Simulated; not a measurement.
A plane-wave DFT run (scalar-relativistic PAW potentials unless the input names others): input and command.

```yaml
crystal:
  lattice:
    - [0.0, 2.550525582, 2.550525582]
    - [2.550525582, 0.0, 2.550525582]
    - [2.550525582, 2.550525582, 0.0]
  atoms:
    - { symbol: Li, position: [0.0, 0.0, 0.0] }
    - { symbol: Cl, position: [0.5, 0.5, 0.5] }
basis:
  ecutwfc: 500
kpoints:
  mp_grid: { grid: [8, 8, 8] }
hamiltonian:
  xc: r2scan
scf:
  occupations: { method: gaussian, width: 0.02 }
  convergence: { dr2_threshold: 1.0e-20 }
  max_iter: 80
output:
  forces: true
  eigenvalues: true
  stress: true
```

```bash
dft run input.yaml --threads 1 --pin off --max-ram 1331MiB --backend cpu --events-out ev --progress --plain --runs-dir out
```

Abridged log:
```
Pseudopotentials: kind: paw
Pseudopotential: Li, paw, valence charge 3, recommended cutoff 500 eV (meta_gga)
Pseudopotential: Cl, paw, valence charge 7, recommended cutoff 500 eV (meta_gga)
Functional definition: r2SCAN
Crystal: 2 atoms, lattice volume = 33.183 Å³
Basis set: ecut = 500 eV, 869 PW (Γ), exchange–correlation on 108×108×108 points (64 copies of the dense FFT grid, shifted against one another)
Bands: 9, of which v1, the nominal top of the filled ones, is band 5 counted from 1 (4 counted from 0)
Symmetry: 48 space group operations
Space group: Fm-3m (ITA 225), of the structure as read, at distance tolerance 3.2e-5 Å
k-points: 29 of 512
Initial density: superposition of atomic densities (neutral atoms: chi_scale 0, normalization atom), corrected by the library's trained network
Initial wavefunctions: pseudopotential atomic-orbital guess
Functional: x = r2scan, c = r2scan; τ floored in thin density (d = 2e-4 eV/Å³)
SCF iter   1: F=—  HF=-1292.771539 eV  |F-HF|=—  |Δ(HF+E_count)|=         —  Δρ=4.37e-3  dr2=3.00e-3  dr2_τ=2.28e-3  ethr=1.77e-3  ⟨swp⟩=7.4  Hψ=1948  notcnv=0
SCF iter   2: F=—  HF=-1292.792910 eV  |F-HF|=—  |Δ(HF+E_count)|=   2.14e-2  Δρ=2.08e-3  dr2=7.16e-4  dr2_τ=3.33e-5  ethr=3.00e-5  ⟨swp⟩=2.3  Hψ=736  notcnv=0
SCF iter   3: F=—  HF=-1292.792992 eV  |F-HF|=—  |Δ(HF+E_count)|=   8.14e-5  Δρ=5.24e-4  dr2=6.91e-5  dr2_τ=1.73e-5  ethr=7.16e-6  ⟨swp⟩=3.0  Hψ=495  notcnv=0
SCF iter   4: F=—  HF=-1292.792978 eV  |F-HF|=—  |Δ(HF+E_count)|=   1.34e-5  Δρ=4.52e-5  dr2=8.90e-7  dr2_τ=5.73e-8  ethr=6.91e-7  ⟨swp⟩=2.4  Hψ=359  notcnv=0
SCF iter   5: F=—  HF=-1292.792980 eV  |F-HF|=—  |Δ(HF+E_count)|=   1.56e-6  Δρ=8.93e-6  dr2=5.38e-9  dr2_τ=2.15e-9  ethr=8.90e-9  ⟨swp⟩=2.0  Hψ=377  notcnv=0
SCF iter   6: F=—  HF=-1292.792980 eV  |F-HF|=—  |Δ(HF+E_count)|=   1.51e-8  Δρ=1.31e-6  dr2=7.77e-10  dr2_τ=8.30e-11  ethr=5.38e-11  ⟨swp⟩=2.0  Hψ=406  notcnv=0
SCF iter   7: F=—  HF=-1292.792980 eV  |F-HF|=—  |Δ(HF+E_count)|=  4.92e-10  Δρ=1.23e-7  dr2=6.06e-12  dr2_τ=2.93e-13  ethr=7.77e-12  ⟨swp⟩=2.0  Hψ=366  notcnv=0
SCF iter   8: F=—  HF=-1292.792980 eV  |F-HF|=—  |Δ(HF+E_count)|=  2.73e-12  Δρ=1.21e-8  dr2=5.36e-14  dr2_τ=5.09e-15  ethr=6.06e-14 (applied; sched 1.00e-12)  ⟨swp⟩=2.0  Hψ=377  notcnv=0
SCF iter   9: F=—  HF=-1292.792980 eV  |F-HF|=—  |Δ(HF+E_count)|=  9.09e-13  Δρ=3.73e-9  dr2=6.55e-15  dr2_τ=3.32e-16  ethr=5.36e-16 (applied; sched 1.00e-12)  ⟨swp⟩=2.6  Hψ=379  notcnv=0
SCF iter  10: F=—  HF=-1292.792980 eV  |F-HF|=—  |Δ(HF+E_count)|=  6.82e-13  Δρ=2.19e-10  dr2=9.57e-18  dr2_τ=1.51e-18  ethr=6.55e-17 (applied; sched 1.00e-12)  ⟨swp⟩=2.0  Hψ=377  notcnv=0
SCF iter  11: F=—  HF=-1292.792980 eV  |F-HF|=—  |Δ(HF+E_count)|=  6.82e-13  Δρ=8.92e-12  dr2=8.95e-21  dr2_τ=4.06e-21  ethr=1.00e-12  ⟨swp⟩=1.0  Hψ=638  notcnv=0
SCF iter  12: F=-1292.792980 eV  HF=-1292.792980 eV  |F-HF|=4.55e-13  |Δ(HF+E_count)|=  4.55e-13  Δρ=1.60e-12  dr2=5.06e-22  dr2_τ=7.07e-23  ethr=1.00e-12  ⟨swp⟩=1.0  Hψ=377  notcnv=0
SCF 1 converged in 12 iterations: F = -1292.792980 eV  dr2 = 5.06e-22
SCF converged after 12 iterations
Free energy (F): -1292.792980 eV
Harris-Foulkes:  -1292.792980 eV  (|F-HF|=4.55e-13)
Internal energy: -1292.792980 eV  (E = F + TS)
E sigma→0 (E₀):  -1292.792980 eV
Fermi energy:    5.139060 eV
--- Forces (eV/Å), atoms counted from 1 ---
  atom   1  Li     0.00000000     0.00000000     0.00000000
  atom   2  Cl     0.00000000     0.00000000     0.00000000
--- Stress (GPa, compression-positive) ---
        0.237358       0.000000       0.000000
        0.000000       0.237358       0.000000
        0.000000       0.000000       0.237358
  P = ⅓ Tr σ = 0.2374 GPa (2.374 kbar)
```

One setting here is needlessly strict: a threshold far tighter than needed (scf.convergence.dr2_threshold: not typed → 1e-20). It leaves the result as it was and can only cost iterations: the run converged in 12 SCF iterations (reference: 6) with an energy at zero smearing within 0.01 meV/atom of the reference's, pressure 0.24 GPa, largest force 0.000 eV/Å, gap on the mesh 7.33 eV. A reference run from the same start on usual settings converged with pressure 0.24 GPa, largest force 0.000 eV/Å, gap on the mesh 7.33 eV.

Time and hardware: of two timed runs behind this (inputs of 2 atoms), the shorter took 1.5 s of wall time and the longer 1.8 s, on one thread (processor not recorded). For example: r2SCAN single point, 1.5 s. The program was a development build.
